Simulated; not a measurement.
# How much do the gradients of Na4Hf2Ge3O12 depend on the method?

Cell: a Materials Project structure (computed, not necessarily an observed phase), atoms as given.

```xyz
42
Lattice="4.7192 2.7246 7.3993 -4.7192 2.7246 7.3993 0.0000 -5.4492 7.3993" Properties=species:S:1:pos:R:3 pbc="T T T"
Na    0.0000    0.0000    0.0000
Na    1.1283   -2.7246    9.2491
Na   -2.9237    0.3852    9.2491
Na    1.7954    2.3394    9.2491
Na   -1.7954   -2.3394   12.9487
Na    2.9237   -0.3852   12.9487
Na    0.0000    0.0000   11.0989
Na   -1.1283    2.7246   12.9487
Hf    0.0000    0.0000    7.9204
Hf    0.0000    0.0000   19.0193
Hf    0.0000    0.0000   14.2774
Hf    0.0000    0.0000    3.1785
Ge    1.9443    2.7246   12.9487
Ge    3.3317   -0.3215    9.2491
Ge   -3.3317    0.3215   12.9487
Ge   -1.9443   -2.7246    9.2491
Ge   -1.3874    3.0461    9.2491
Ge    1.3874   -3.0461   12.9487
O    -0.7682    1.6021   15.2269
O    -1.0033   -1.4664   15.2269
O     1.7716   -0.1357   15.2269
O     3.7158   -1.2583   10.6705
O    -0.7682    3.8471   10.6705
O    -2.9476   -2.5889   10.6705
O     0.7682   -1.6021    6.9709
O     1.0033    1.4664    6.9709
O    -1.7716    0.1357    6.9709
O    -3.7158    1.2583   11.5273
O     0.7682   -3.8471   11.5273
O     2.9476    2.5889   11.5273
O    -1.5904    0.1584   12.9005
O     0.6580   -1.4565   12.9005
O     0.9323    1.2981   12.9005
O    -4.0611   -1.2681   12.9970
O     3.1288   -2.8830   12.9970
O     0.9323    4.1511   12.9970
O    -0.9323   -4.1511    9.2008
O    -3.1288    2.8830    9.2008
O     4.0611    1.2681    9.2008
O    -0.9323   -1.2981    9.2973
O    -0.6580    1.4565    9.2973
O     1.5904   -0.1584    9.2973
```

Sites (sets of like atoms) are named by element and the number of their first atom in this list.

First run. Method: Kohn–Sham DFT, PBE, plane waves and PAW, scalar-relativistic, 420 eV cutoff, Γ-centred 3×3×3 k-points, Fermi–Dirac smearing 0.02 eV.

```json
{"site": "Na1", "atom": "1", "V_zz (10²¹ V/m²)": "-1.03", "η": "0.00"}
{"site": "Na2", "atom": "2", "V_zz (10²¹ V/m²)": "-0.91", "η": "0.08"}
{"site": "Hf", "atom": "9", "V_zz (10²¹ V/m²)": "9.59", "η": "0.00"}
{"site": "Ge", "atom": "13", "V_zz (10²¹ V/m²)": "2.40", "η": "0.63"}
{"site": "O19", "atom": "19", "V_zz (10²¹ V/m²)": "8.51", "η": "0.07"}
{"site": "O31", "atom": "31", "V_zz (10²¹ V/m²)": "8.93", "η": "0.07"}
```

Second run. The same atoms and settings, except that the functional is r2SCAN and the cutoff is 500 eV.

Task: Given the first result, estimate the second.

Result: 

| site | atom | V_zz | η | change of V_zz |
| --- | --- | --- | --- | --- |
| Na1 | 1 | -1.03 | 0.00 | 0.00 |
| Na2 | 2 | -0.92 | 0.16 | -0.01 |
| Hf | 9 | 9.58 | 0.00 | -0.01 |
| Ge | 13 | 2.46 | 0.63 | +0.06 |
| O19 | 19 | 8.36 | 0.08 | -0.15 |
| O31 | 31 | 8.87 | 0.07 | -0.06 |

The largest change of V_zz is on O19, from 8.51 to 8.36. In per cent, |V_zz| changes by 0 to +2 on Na, 0 on Hf, +3 on Ge, -2 to -1 on O (all sites that start above 0.5).

The largest force is 0.3 eV/Å, so the atoms aren't at the calculated equilibrium and relaxing them would move these values. Without spin–orbit coupling the gradients at and beside Hf can be off by some per cent, at some sites by more.
For the first run: At this cell the PBE pressure is 6 GPa, so with PBE the cell would grow if it were relaxed. The entry's cell may itself be off.

Timing: of two timed runs behind this (inputs of 42 atoms), the shorter took 1.7 min of wall time and the longer 3.1 min, on one thread of Arm Neoverse V2. Launch command: `dft run input.yaml --threads 1 --pin off --max-ram 3072MiB --backend cpu --events-out ev --progress --plain --runs-dir out`. The hosts were shared, and the program was a development build.
